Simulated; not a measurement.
Al3Pd2: equation of state with PBE

The system is Al3Pd2.

```
Pd Al
1.0
     4.21215    0.00000    0.00000
    -2.10608    3.64783    0.00000
     0.00000    0.00000    5.17238
Pd Al
2 3
Cartesian
  2.1061 1.2159 4.3610
  0.0000 2.4319 0.8114
  2.1061 1.2159 1.8366
  0.0000 2.4319 3.3358
  0.0000 0.0000 0.0000
```

The cell comes from a database or a generator and needn't be the stable form of this composition.

```yaml
Program: an electronic-structure code
Task: equation of state
Functional: PBE
Potentials_or_basis: built-in PAW
Cutoff: 420 eV
Density_cutoff: 1680 eV
k_mesh: 7 × 7 × 5
Occupations: fermi-dirac, width 0.05 eV
Spin: no spin polarisation
```

```
Equilibrium volume                        : 16.25 Å³/atom
Bulk modulus at fixed shape and positions : 129 GPa
Pressure derivative of the bulk modulus   : 4.6
```

Energy against volume, from the lowest point:
| volume (Å³/atom) | energy (meV/atom) |
| --- | --- |
| 14.941 | 49.84 |
| 15.259 | 27.49 |
| 15.577 | 12.21 |
| 15.895 | 3.25 |
| 16.213 | 0.00 |
| 16.531 | 1.82 |
| 16.849 | 8.19 |

All runs of the series together: 12 s on 2 threads of Arm Neoverse V2, on a shared host.

Caveat: the cell was scaled at fixed shape and fractional positions, which overstates the stiffness of a crystal with free parameters, most of all of layers and chains.
